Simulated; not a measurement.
## Calculated with an electronic-structure code: HgAs$_{2}$O$_{6}$, settings compared

Input:

```yaml
crystal:
  lattice:
    - [4.84987, 0.0, 0.0]
    - [-2.424935, 4.200114, 0.0]
    - [0.0, 0.0, 4.984961]
  atoms:
    - { symbol: Hg, position: [0.0, 0.0, 0.0] }
    - { symbol: As, position: [0.3333, 0.6667, 0.5] }
    - { symbol: As, position: [0.6667, 0.3333, 0.5] }
    - { symbol: O, position: [0.38, 0.0, 0.2955] }
    - { symbol: O, position: [0.0, 0.38, 0.2955] }
    - { symbol: O, position: [0.62, 0.62, 0.2955] }
    - { symbol: O, position: [0.0, 0.62, 0.7045] }
    - { symbol: O, position: [0.62, 0.0, 0.7045] }
    - { symbol: O, position: [0.38, 0.38, 0.7045] }
  symmetry: { tolerance: 0.0003 }
kpoints:
  mp_grid: { grid: [4, 4, 4], shift: [0, 0, 0] }
magnetization:
  spin_polarized: false
scf:
  occupations: { method: fermi_dirac, width: 0.1438 }
hamiltonian:
  pseudopotentials: { kind: paw }
  xc: pbe
basis:
  ecutwfc: 420
output:
  forces: true
  stress: true
  eigenvalues: true
  write_density: true
  write_potential: true
  elf: true
  volumetric_format: npy
```

The command:

```bash
dft run input.yaml --threads 1 --pin off --max-ram 2560MiB --backend cpu --events-out ev --progress --plain --runs-dir out
```

Origin of the cell: a database entry, scaled a little.

Output of this run (shortened):

```
SCF iter   1: F=—  HF=-26924.124709 eV  Δρ=1.97e-3  dr2=1.51e-3  defer=11
SCF iter   2: F=—  HF=-26924.127272 eV  Δρ=9.89e-4  dr2=3.14e-4  defer=12
SCF iter   3: F=—  HF=-26924.127991 eV  Δρ=3.58e-4  dr2=6.82e-5  defer=12
SCF iter   4: F=—  HF=-26924.128134 eV  Δρ=5.97e-5  dr2=4.79e-6  defer=12
SCF iter   5: F=—  HF=-26924.128138 eV  Δρ=3.15e-5  dr2=1.16e-6  defer=12
SCF iter   6: F=—  HF=-26924.128140 eV  Δρ=8.82e-6  dr2=1.11e-7  defer=12
SCF iter   7: F=-26924.128140 eV  HF=-26924.128140 eV  Δρ=3.59e-6  dr2=1.50e-8
SCF 1 converged in 7 iterations: F = -26924.128140 eV  dr2 = 1.50e-8
SCF converged after 7 iterations
Free energy (F): -26924.128140 eV
Harris-Foulkes:  -26924.128140 eV  (|F-HF|=1.59e-8)
Internal energy: -26924.124200 eV  (E = F + TS)
E sigma→0 (E₀):  -26924.126170 eV
Entropy (-TS):   -0.003939 eV (-0.438 meV/atom)
Fermi energy:    10.159790 eV
--- Per-component energies (eV) ---
  E_band       = -906.151962
  E_kinetic    = 1871.317488
  E_local      = -8512.732557  (includes V_loc(G=0)·N_el)
  E_nonlocal   = -959.214235
  E_hartree    = 3948.271601
  E_xc         = -818.122484
  E_vxc        = -982.652812  (∫ρ·V_xc dr)
  E_paw        = -14581.989498  (= ΣΔE_a)
  E_vpaw       = -219.425657  (= ΣTr[D̂ρ^β])
  E_aug_tail   = 0.015815  (compensation charges beyond the density's cutoff)
  E_ewald      = -7871.670331
  E_smearing   = -0.003939  (= −TS)
  Σ components = -26924.128140   (vs F -26924.128140, Δ=0.00e0)
--- Forces (eV/Å), atoms counted from 1 ---
  atom   1  Hg     0.000000     0.000000     0.000000
  atom   2  As     0.000000    -0.000000    -0.000000
  atom   3  As    -0.000000     0.000000     0.000000
  atom   4  O     -0.293134    -0.000000    -0.595965
  atom   5  O      0.146567    -0.253862    -0.595965
  atom   6  O      0.146567     0.253862    -0.595965
  atom   7  O     -0.146567     0.253862     0.595965
  atom   8  O      0.293134     0.000000     0.595965
  atom   9  O     -0.146567    -0.253862     0.595965
  max |Σ_I F_I| component: 3.33e-16 eV/Å
--- Stress (GPa, compression-positive) ---
       11.737152      -0.000000      -0.000000
        0.000000      11.737152       0.000000
       -0.000000      -0.000000      11.180199
  P = ⅓ Tr σ = 11.5515 GPa (115.515 kbar)
```

The same input was run again with these changes:

1. `hamiltonian.dispersion` default → d4
2. `crystal.symmetry` { tolerance: 0.0003 } → { detect: false }; `kpoints.mp_grid.grid` [4, 4, 4] → [1, 1, 1]
3. `total_charge` default → 1; `kpoints.mp_grid.grid` [4, 4, 4] → [3, 3, 3]; `scf.eigensolver.kind` default → davidson
4. `kpoints.mp_grid.shift` [0, 0, 0] → [0.5, 0.5, 0.5]; `scf.algorithm` default → direct_min

| run | end | SCF iterations | P (GPa) | max force component (eV/Å) | moment (μB) | ΔE(σ→0) (meV/atom) |
| --- | --- | --- | --- | --- | --- | --- |
| base | converged | 7 | 11.55 | 0.596 | – | 0 |
| 1 | converged | 7 | 7.97 | 0.586 | – | – |
| 2 | converged | 9 | 7.21 | 1.600 | – | 287.98 |
| 3 | converged | 8 | – | 0.666 | – | – |
| 4 | converged | 5 | 11.56 | 0.597 | – | -0.55 |

Energies are compared only where functional, datasets, charge and starting cell are the same.

Not properties of the system: run 2 (too coarse or loose: `kpoints.mp_grid.grid` = [1, 1, 1]), run 3 (too coarse or loose: `kpoints.mp_grid.grid` = [3, 3, 3]).

Caveats of the base run: no spin-orbit coupling, though heavy elements are present.

Run 3: charged cell with a uniform background, whose pressure depends on convention; no moments, though an odd count or open d shells may carry them; the k mesh is coarse if the cell is a metal.
Run 4: the k mesh keeps only part of the crystal's symmetry.

The base run took 6.3 s on 1 thread of Arm Neoverse V1 (shared host), peak memory 0.39 GiB, from the program's own first density.
